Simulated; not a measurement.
Compressing RhPb: a fit and a missing row

RhPb, P6/mmm, a = 5.663 Å, c = 4.443 Å. The structure is a COD entry; whether it is the stable form wasn't checked. The program: PBEsol, PAW, 420 eV, Γ-centred 6×6×8 mesh on 6 atoms, Gaussian smearing 0.10 eV; no spin polarisation. Shape and atoms are relaxed at each volume; pressure is positive in compression.

```
V (Å³/atom) P (GPa)
     19.329        ?
     19.946     4.26
     20.563     0.00
     21.180    -3.53
     21.797    -6.46
```

Task: Take V0 = 20.563 Å³/atom, fit the third-order Birch–Murnaghan form to the other rows, and predict the missing pressure.

Result: With the Eulerian strain f = ½[(V0/V)^(2/3) − 1] and y = P/[3f(1 + 2f)^(5/2)], the form is the line y = B0 + 1.5 B0 (B0′ − 4) f. Rows (f, y): 0.01026, 131.5; -0.00976, 126.7; -0.01905, 124.6. Means f = -0.006183, y = 127.60; Σ(Δf)² = 0.0004487, ΣΔfΔy = 0.1059; the slope is their ratio. y = 129.1 + 236.1 f GPa, so B0 = 129.1 GPa and B0′ = 4 + 2 × (236.1)/(3 × 129.1) = 5.22. At V = 19.329, f = 0.02106, y = 134.07 and P = 9.39 GPa. The run gave 9.41 GPa, so the fit is 0.02 GPa too low, a small miss on the scale of the series. The form still works here, 33 % of the fitted range beyond its end.

Spin–orbit coupling is left out, which can shift energies with elements as heavy as these.

Wall-clock times with 6 atoms in the input, where recorded: PBEsol fixed-volume relaxation (7 runs), 13 to 26 s each; PBEsol cell relaxation, 34 s. They ran on 2 threads of Arm Neoverse V2. The times give a sense of scale, and aren't a controlled comparison. The hosts were shared, and the program was a development build.
